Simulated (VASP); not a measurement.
# LiTaO3 (R3c) in VASP: further runs

The runs below take LiTaO3 through phonons, dielectric tensor, with PBEsol.

Program: VASP 6.6.1. These are calculated values, not measurements. Logs are shortened: lines on timing, memory, paths and dates and some standing lists are left out, and cuts for length are marked.

**1. Starting point**

The structure is trigonal, space group R3c (No. 161). Conventional cell: a = 5.141 Å, b = 5.141 Å, c = 13.771 Å, α = 90.00°, β = 90.00°, γ = 120.00°. Li (site symmetry 3) has 6 O at 2.03 to 2.29 Å as nearest neighbours. Ta (site symmetry 3) has 6 O at 1.92 to 2.06 Å as nearest neighbours. Around O (site symmetry 1) lie 2 Ta at 1.92 to 2.06 Å and 1 Li at 2.03 Å.

**2. Phonons, PBEsol**

Input file POSCAR:

```
LiTaO3
1.0
    2.5706843542      1.4841853039      4.5901666760
   -2.5706843542      1.4841853039      4.5901666760
   -0.0000000000     -2.9683706078      4.5901666760
  Li              Ta              O
     2     2     6
Direct
     0.2825780810102853    0.2825780810102853    0.2825780810102853
     0.7825780810102853    0.7825780810102853    0.7825780810102853
     0.9993060515843691    0.9993060515843691    0.9993060515843691
     0.4993060515843693    0.4993060515843693    0.4993060515843693
     0.1173944517757857    0.3660399865174684    0.7257814291121015
     0.7257814291121015    0.1173944517757857    0.3660399865174684
     0.3660399865174684    0.7257814291121015    0.1173944517757857
     0.2257814291121015    0.8660399865174683    0.6173944517757858
     0.8660399865174683    0.6173944517757858    0.2257814291121015
     0.6173944517757858    0.2257814291121015    0.8660399865174683
```

Input file INCAR.step1:

```
SYSTEM = LiTaO3
PREC = Accurate
ENCUT = 600
EDIFF = 1E-8
ISMEAR = 0
SIGMA = 0.03
LREAL = .False.
LASPH = .True.
NELM = 80
ALGO = Normal
ISIF = 3
LWAVE = .False.
LCHARG = .False.
GGA = PS
KPAR = 4
IBRION = 2
NSW = 40
EDIFFG = -0.002
```

Input file INCAR.step2:

```
SYSTEM = LiTaO3
PREC = Accurate
ENCUT = 600
EDIFF = 1E-8
ISMEAR = 0
SIGMA = 0.03
LREAL = .False.
LASPH = .True.
NELM = 80
ALGO = Normal
ISIF = 2
LWAVE = .False.
LCHARG = .False.
GGA = PS
KPAR = 4
IBRION = 6
NFREE = 2
POTIM = 0.015
NSW = 1
```

Input file KPOINTS:

```
regular mesh
0
Gamma
  6 6 6
  0 0 0
```

Potentials or basis: VASP PAW PBE potentials, release 64 (Li_sv, Ta_pv, O).

The run is started by

```console
cat potpaw_PBE.64/Li_sv/POTCAR potpaw_PBE.64/Ta_pv/POTCAR potpaw_PBE.64/O/POTCAR > POTCAR
cp INCAR.step1 INCAR
mpirun -np 4 vasp_std > vasp.out
cp CONTCAR POSCAR
cp INCAR.step2 INCAR
mpirun -np 4 vasp_std > vasp.out
```

OUTCAR:

```text
SYSTEM = LiTaO3
   PREC = Accurate
   ENCUT = 600
   EDIFF = 1E-8
   ISMEAR = 0
   LREAL = .False.
   LASPH = .True.
   NELM = 80
   ISIF = 2
   GGA = PS
   IBRION = 6
   NFREE = 2
   POTIM = 0.015
   NSW = 1

 ion  position               nearest neighbor table
   1  0.283  0.283  0.283-   9 2.03  10 2.03   8 2.03   6 2.28   7 2.28   5 2.28   4 2.98   3 3.05
                             3 3.05   3 3.05
   2  0.783  0.783  0.783-   5 2.03   6 2.03   7 2.03  10 2.28   8 2.28   9 2.28   3 2.98   4 3.05
                             4 3.05   4 3.05
   3  0.999  0.999  0.999-   7 1.92   6 1.92   5 1.92  10 2.06   8 2.06   9 2.06   2 2.98   1 3.05
                             1 3.05   1 3.05
   4  0.499  0.499  0.499-   8 1.92  10 1.92   9 1.92   6 2.06   7 2.06   5 2.06   1 2.98   2 3.05
                             2 3.05   2 3.05
   5  0.117  0.366  0.726-   3 1.92   2 2.03   4 2.06   1 2.28
   6  0.726  0.117  0.366-   3 1.92   2 2.03   4 2.06   1 2.28
   7  0.366  0.726  0.117-   3 1.92   2 2.03   4 2.06   1 2.28
   8  0.226  0.866  0.617-   4 1.92   1 2.03   3 2.06   2 2.28
   9  0.866  0.617  0.226-   4 1.92   1 2.03   3 2.06   2 2.28
  10  0.617  0.226  0.866-   4 1.92   1 2.03   3 2.06   2 2.28

  LATTYP: Found a trigonal (rhomboedric) cell.
 ALAT       =     5.4671452912
 COS(alpha) =     0.5578807806

  Lattice vectors:

 A1 = (   2.5704864272,   1.4840710307,   4.5912754587)
 A2 = (  -2.5704864272,   1.4840710307,   4.5912754587)
 A3 = (   0.0000000000,  -2.9681420614,   4.5912754587)

Analysis of symmetry for initial positions (statically):
=====================================================================
 Subroutine PRICEL returns:
 Original cell was already a primitive cell.

 Routine SETGRP: Setting up the symmetry group for a
 trigonal (rhombohedral) supercell.

 Subroutine GETGRP returns: Found  6 space group operations
 (whereof  3 operations were pure point group operations)
 out of a pool of 12 trial point group operations.

The static configuration has the point symmetry C_3 .
 The point group associated with its full space group is C_3v.

Analysis of symmetry for dynamics (positions and initial velocities):
=====================================================================
 Subroutine PRICEL returns:
[... 304 lines left out ...]

  energy  without entropy=      -87.8012058319  energy(sigma->0) =      -87.80120583

[... ionic steps 4 to 12 ...]

--------------------------------------- Ionic step       13  -------------------------------------------

 number of electron      64.0000005 magnetization

------------------------ aborting loop because EDIFF is reached ----------------------------------------
[... 83 lines left out ...]
--------------------------------------- Ionic step       15  -------------------------------------------

 number of electron      64.0000004 magnetization

 Free energy of the ion-electron system (eV)
  ---------------------------------------------------
  ext. energy  EPLUGINS =         0.00000000
  ---------------------------------------------------
  free energy    TOTEN  =       -87.80026495 eV

  energy without entropy =      -87.80026495  energy(sigma->0) =      -87.80026495

 E-fermi :   1.9005     XC(G=0): -11.1382

 val. band max:        1.6725837952   @ k =   0.1667   0.1667   0.1667
 cond. band min:       5.3886359693   @ k =   0.0000   0.0000   0.0000
 fundamental gap:      3.7160521741
 Fermi energy:         1.9005284168

 k-point     1 :       0.0000    0.0000    0.0000
  band No.  band energies     occupation
      1     -40.2209      2.00000
      2     -40.2086      2.00000
      3     -31.9546      2.00000
      4     -31.9524      2.00000
      5     -31.9254      2.00000
      6     -31.8368      2.00000
[... 973 lines left out ...]
     37       7.5336      0.00000
     38       7.7986      0.00000

 [... further k-points ...]
[... 5 lines left out ...]
  --------------------------------------------------------------------------------------
  -------------------------------------------------------------------------------------
  Total        0.0136118      0.0374545      0.0245761     -0.0770850      0.0357907     -0.0778811
  in kB        0.2075260      0.5710314      0.3746877     -1.1752375      0.5456650     -1.1873757
  external PRESSURE =       0.3844150 kB  Pullay stress =       0.0000000 kB
[... 25 lines left out ...]
  FREE ENERGIE OF THE ION-ELECTRON SYSTEM (eV)
  ---------------------------------------------------
  free  energy   TOTEN  =       -87.8002649489 eV

  energy  without entropy=      -87.8002649489  energy(sigma->0) =      -87.80026495

 INTERNAL STRAIN TENSORS FROM DISPLACED ATOMS
 ============================================

 INTERNAL STRAIN TENSOR FOR ION    1 for displacements in x,y,z  (eV/Angst):
          X           Y           Z          XY          YZ          ZX
  --------------------------------------------------------------------------------
  x    -0.52762     0.52762    -0.00000     1.90029    -0.89879    -1.77716
  y     1.90029    -1.90029     0.00000     0.52762    -1.77716     0.89879
  z    -1.07025    -1.07025     1.72752     0.00000     0.00000     0.00000
[... 8 lines left out ...]
 INTERNAL STRAIN TENSOR FOR ION   10 for displacements in x,y,z  (eV/Angst):
          X           Y           Z          XY          YZ          ZX
  --------------------------------------------------------------------------------
  x     4.95645    -4.72339    -1.86413     4.69485     4.50143     0.00881
  y     9.61765    14.80688     9.08245    -5.49702    -7.66479     7.15105
  z     2.75239    -5.44181    -1.70960     3.13697     5.60250     0.72233

 Eigenvectors and eigenvalues of the dynamical matrix
   1 f  =   27.187410 THz   170.823534 2PiTHz  906.874377 cm-1   112.438042 meV
   2 f  =   19.951904 THz   125.361507 2PiTHz  665.523866 cm-1    82.514406 meV
   3 f  =   19.951904 THz   125.361507 2PiTHz  665.523866 cm-1    82.514406 meV
   4 f  =   17.484512 THz   109.858430 2PiTHz  583.220548 cm-1    72.310100 meV
   5 f  =   17.421689 THz   109.463702 2PiTHz  581.125000 cm-1    72.050285 meV
   6 f  =   17.421689 THz   109.463702 2PiTHz  581.125000 cm-1    72.050285 meV
[... 19 lines left out ...]
  26 f  =    4.214836 THz    26.482599 2PiTHz  140.591812 cm-1    17.431155 meV
  27 f  =    4.214836 THz    26.482599 2PiTHz  140.591812 cm-1    17.431155 meV
  28 f/i=    0.001953 THz     0.012270 2PiTHz    0.065138 cm-1     0.008076 meV
  29 f/i=    0.002743 THz     0.017232 2PiTHz    0.091481 cm-1     0.011342 meV
  30 f/i=    0.002743 THz     0.017232 2PiTHz    0.091481 cm-1     0.011342 meV

 ELASTIC MODULI CONTR FROM IONIC RELAXATION (kBar)
 Direction    XX          YY          ZZ          XY          YZ          ZX
 --------------------------------------------------------------------------------
 XX       -1754.0573   -872.9504   -828.5655     -0.0000    245.6470     -0.0000
 YY        -872.9504  -1754.0573   -828.5655     -0.0000   -245.6470     -0.0000
 ZZ        -828.5655   -828.5655   -645.9734     -0.0000     -0.0000      0.0000
 XY           0.0000     -0.0000     -0.0000   -440.5535      0.0000    245.6471
 YZ         245.6470   -245.6470     -0.0000      0.0000   -819.0696      0.0000
 ZX           0.0000     -0.0000      0.0000    245.6471      0.0000   -819.0696
 --------------------------------------------------------------------------------
```

OSZICAR.step1:

```text
N       E                     dE             d eps       ncg     rms          rms(c)
DAV:   1     0.639145064604E+03    0.63915E+03   -0.37917E+04  2432   0.196E+03
DAV:   2    -0.493509360641E+02   -0.68850E+03   -0.66616E+03  2962   0.508E+02
DAV:   3    -0.100260185949E+03   -0.50909E+02   -0.50633E+02  3214   0.135E+02
DAV:   4    -0.102987423256E+03   -0.27272E+01   -0.27240E+01  4182   0.244E+01
[... 62 lines left out ...]
DAV:   1    -0.878015398965E+02    0.91582E-07   -0.14522E-03  2432   0.218E-01    0.618E-03
DAV:   2    -0.878015420174E+02   -0.21209E-05   -0.23390E-05  2706   0.268E-02    0.311E-03
DAV:   3    -0.878015419897E+02    0.27692E-07   -0.10307E-06  3930   0.503E-03    0.139E-03
DAV:   4    -0.878015419693E+02    0.20412E-07   -0.92270E-08  2710   0.211E-03    0.333E-04
DAV:   5    -0.878015419673E+02    0.20127E-08   -0.84980E-09  1216   0.630E-04
   8 F= -.87801542E+02 E0= -.87801542E+02  d E =-.197896E-05
```

It took 19 min on 4 MPI ranks of Intel Xeon 6975P-C (Granite Rapids), shared host; peak memory 0.92 GiB.

What came out:

- Highest phonon frequency at Γ, LO-TO splitting left out: 907 cm⁻¹

Phonon frequencies in cm⁻¹ (negative: imaginary):
```
              q point                                                                                                        frequencies
(0.000, 0.000, 0.000)  0 0 0 141 141 176 191 191 202 245 245 258 280 314 314 364 366 366 379 379 384 441 450 450 581 581 583 666 666 907
```

Caveat: the cutoff is under 1.25 times the usual one of these potentials, so pressure, stress and relaxed cells hold a basis-set (Pulay) error; the PAW data sets were made with another functional, which shifts forces and pressure a little.

**3. Dielectric tensor, PBEsol**

Input file INCAR:

```
SYSTEM = LiTaO3
PREC = Accurate
ENCUT = 600
EDIFF = 1E-8
ISMEAR = 0
SIGMA = 0.03
LREAL = .False.
LASPH = .True.
NELM = 80
ALGO = Normal
ISIF = 2
LWAVE = .False.
LCHARG = .False.
GGA = PS
LEPSILON = .True.
KPAR = 4
```

Input file KPOINTS:

```
regular mesh
0
Gamma
  8 8 8
  0 0 0
```

Input file POSCAR:

```
LiTaO3                                  
1.0
    2.5704864272      1.4840710307      4.5912754587
   -2.5704864272      1.4840710307      4.5912754587
   -0.0000000000     -2.9681420614      4.5912754587
  Li              Ta              O             
     2     2     6
Direct
     0.2827103866471030    0.2827103866471030    0.2827103866471030
     0.7827103866471030    0.7827103866471030    0.7827103866471030
     0.9993215938008959    0.9993215938008959    0.9993215938008959
     0.4993215938008959    0.4993215938008959    0.4993215938008959
     0.1173911293773980    0.3659992741514266    0.7256776160231936
     0.7256776160231936    0.1173911293773980    0.3659992741514266
     0.3659992741514266    0.7256776160231936    0.1173911293773980
     0.2256776160231937    0.8659992741514265    0.6173911293773980
     0.8659992741514265    0.6173911293773980    0.2256776160231937
     0.6173911293773980    0.2256776160231937    0.8659992741514265
```

Potentials or basis: VASP PAW PBE potentials, release 64 (Li_sv, Ta_pv, O).

The run is started by

```console
cat potpaw_PBE.64/Li_sv/POTCAR potpaw_PBE.64/Ta_pv/POTCAR potpaw_PBE.64/O/POTCAR > POTCAR
mpirun -np 4 vasp_std > vasp.out
```

OUTCAR:

```text
SYSTEM = LiTaO3
   PREC = Accurate
   ENCUT = 600
   EDIFF = 1E-8
   ISMEAR = 0
   LREAL = .False.
   LASPH = .True.
   NELM = 80
   ISIF = 2
   GGA = PS
   LEPSILON = .True.

 ion  position               nearest neighbor table
   1  0.283  0.283  0.283-   9 2.03  10 2.03   8 2.03   6 2.28   7 2.28   5 2.28   4 2.98   3 3.05
                             3 3.05   3 3.05
   2  0.783  0.783  0.783-   5 2.03   6 2.03   7 2.03  10 2.28   8 2.28   9 2.28   3 2.98   4 3.05
                             4 3.05   4 3.05
   3  0.999  0.999  0.999-   7 1.92   6 1.92   5 1.92  10 2.06   8 2.06   9 2.06   2 2.98   1 3.05
                             1 3.05   1 3.05
   4  0.499  0.499  0.499-   8 1.92  10 1.92   9 1.92   6 2.06   7 2.06   5 2.06   1 2.98   2 3.05
                             2 3.05   2 3.05
   5  0.117  0.366  0.726-   3 1.92   2 2.03   4 2.06   1 2.28
   6  0.726  0.117  0.366-   3 1.92   2 2.03   4 2.06   1 2.28
   7  0.366  0.726  0.117-   3 1.92   2 2.03   4 2.06   1 2.28
   8  0.226  0.866  0.617-   4 1.92   1 2.03   3 2.06   2 2.28
   9  0.866  0.617  0.226-   4 1.92   1 2.03   3 2.06   2 2.28
  10  0.617  0.226  0.866-   4 1.92   1 2.03   3 2.06   2 2.28

  LATTYP: Found a trigonal (rhomboedric) cell.
 ALAT       =     5.4671452911
 COS(alpha) =     0.5578807806

  Lattice vectors:

 A1 = (   2.5704864272,   1.4840710307,   4.5912754587)
 A2 = (  -2.5704864272,   1.4840710307,   4.5912754587)
 A3 = (   0.0000000000,  -2.9681420614,   4.5912754587)

Analysis of symmetry for initial positions (statically):
=====================================================================
 Subroutine PRICEL returns:
 Original cell was already a primitive cell.

 Routine SETGRP: Setting up the symmetry group for a
 trigonal (rhombohedral) supercell.

 Subroutine GETGRP returns: Found  6 space group operations
 (whereof  3 operations were pure point group operations)
 out of a pool of 12 trial point group operations.

The static configuration has the point symmetry C_3 .
 The point group associated with its full space group is C_3v.

Analysis of symmetry for dynamics (positions and initial velocities):
[... 1222 lines left out ...]

--------------------------------------- Ionic step        3  -------------------------------------------

 Free energy of the ion-electron system (eV)
  ---------------------------------------------------
  ---------------------------------------------------
  free energy    TOTEN  =        -1.31313663 eV

  energy without entropy =       -1.31313663

------------------------ aborting loop because EDIFF is reached ----------------------------------------

 PIEZOELECTRIC TENSOR FIELD DIRECTION 3  (e Angst)
 -----------------------------------------------------------------------------
    -1.46240  0.00000  0.00000           ( -0.02652  0.00000  0.00000)
     0.00000 -1.46240  0.00000           (  0.00000 -0.02652  0.00000)
    -0.00000  0.00000  3.24368           (  0.00000  0.00000 -0.05078)

 PIEZOELECTRIC TENSOR FIELD DIRECTION 3  (C/m^2)
 -----------------------------------------------------------------------------
    -0.22296  0.00000  0.00000
     0.00000 -0.22296  0.00000
    -0.00000  0.00000  0.49453

 MACROSCOPIC STATIC DIELECTRIC TENSOR (including local field effects in DFT)
 ------------------------------------------------------
           5.139112     0.000000     0.000000
           0.000000     5.139112     0.000000
           0.000000    -0.000000     5.287368
 ------------------------------------------------------

 PIEZOELECTRIC TENSOR (including local field effects)  for field in x, y, z        (e  Angst)
          XX          YY          ZZ          XY          YZ          ZX
  --------------------------------------------------------------------------------
  x    -0.00000    -0.00000     0.00000     0.84606     0.00000     0.19078
  y     0.84606    -0.84606     0.00000     0.00000     0.19078     0.00000
  z    -1.46240    -1.46240     3.24368     0.00000     0.00000     0.00000

 PIEZOELECTRIC TENSOR (including local field effects)  for field in x, y, z        (C/m^2)
          XX          YY          ZZ          XY          YZ          ZX
  --------------------------------------------------------------------------------
  x    -0.00000    -0.00000     0.00000     0.12899     0.00000     0.02909
  y     0.12899    -0.12899     0.00000     0.00000     0.02909     0.00000
  z    -0.22296    -0.22296     0.49453     0.00000     0.00000     0.00000

 BORN EFFECTIVE CHARGES (including local field effects) (in |e|, cummulative output)
 ---------------------------------------------------------------------------------
 ion    1
    1     1.15851    -0.16553     0.00000
    2     0.16553     1.15851     0.00000
    3     0.00000     0.00000     1.03244
 ion    2
    1     1.15851     0.16553    -0.00000
    2    -0.16553     1.15851     0.00000
    3     0.00000     0.00000     1.03244
 ion    3
    1     7.32050     1.57169     0.00000
    2    -1.57169     7.32050     0.00000
    3     0.00000     0.00000     7.45773
 ion    4
    1     7.32050    -1.57169    -0.00000
    2     1.57169     7.32050     0.00000
    3     0.00000     0.00000     7.45773
 ion    5
[... 8 lines left out ...]
    1    -3.55504     0.91161    -1.68250
    2     0.94247    -2.09764     0.85747
    3    -1.71234     0.81173    -2.83006
 ion    8
    1    -3.55504    -0.91161     1.68250
    2    -0.94247    -2.09764     0.85747
    3     1.71234     0.81173    -2.83006
 ion    9
    1    -1.65915    -0.15212    -0.09866
    2    -0.18298    -3.99353    -1.88582
    3    -0.15319    -1.88879    -2.83006
 ion   10
    1    -3.26483     1.11003    -1.58384
    2     1.07916    -2.38785     1.02835
    3    -1.55915     1.07706    -2.83006
```

Wall time 38 min (4 MPI ranks of Intel Xeon 6975P-C (Granite Rapids), shared host); peak memory 2.4 GiB.

What came out:

| Quantity | Value |
| --- | --- |
| Band gap on the k mesh | 3.71 eV, indirect (least direct gap 3.73 eV) |
| Electronic dielectric tensor (diagonal) | 5.14, 5.14, 5.29 |
| Born charges (mean of the diagonal) | Li +1.12; Ta +7.37; O -2.83 e |

Electronic dielectric tensor:
```
5.14 0.00 0.00
0.00 5.14 0.00
0.00 0.00 5.29
```

Born effective charge tensors (e):
atom 1, Li
```
 1.16 -0.17  0.00
 0.17  1.16  0.00
 0.00  0.00  1.03
```
atom 2, Li
```
 1.16  0.17  0.00
-0.17  1.16  0.00
 0.00  0.00  1.03
```
atom 3, Ta
```
 7.32  1.57  0.00
-1.57  7.32  0.00
 0.00  0.00  7.46
```
atom 4, Ta
```
 7.32 -1.57  0.00
 1.57  7.32  0.00
 0.00  0.00  7.46
```
atom 5, O
```
-1.66  0.15  0.10
 0.18 -3.99 -1.89
 0.15 -1.89 -2.83
```
atom 6, O
```
-3.26 -1.11  1.58
-1.08 -2.39  1.03
 1.56  1.08 -2.83
```
atom 7, O
```
-3.56  0.91 -1.68
 0.94 -2.10  0.86
-1.71  0.81 -2.83
```
atom 8, O
```
-3.56 -0.91  1.68
-0.94 -2.10  0.86
 1.71  0.81 -2.83
```
atom 9, O
```
-1.66 -0.15 -0.10
-0.18 -3.99 -1.89
-0.15 -1.89 -2.83
```
atom 10, O
```
-3.26  1.11 -1.58
 1.08 -2.39  1.03
-1.56  1.08 -2.83
```

Caveat: the cutoff is under 1.25 times the usual one of these potentials, so pressure, stress and relaxed cells hold a basis-set (Pulay) error; the PAW data sets were made with another functional, which shifts forces and pressure a little; spin-orbit coupling is left out, which moves the levels of the heavy elements.
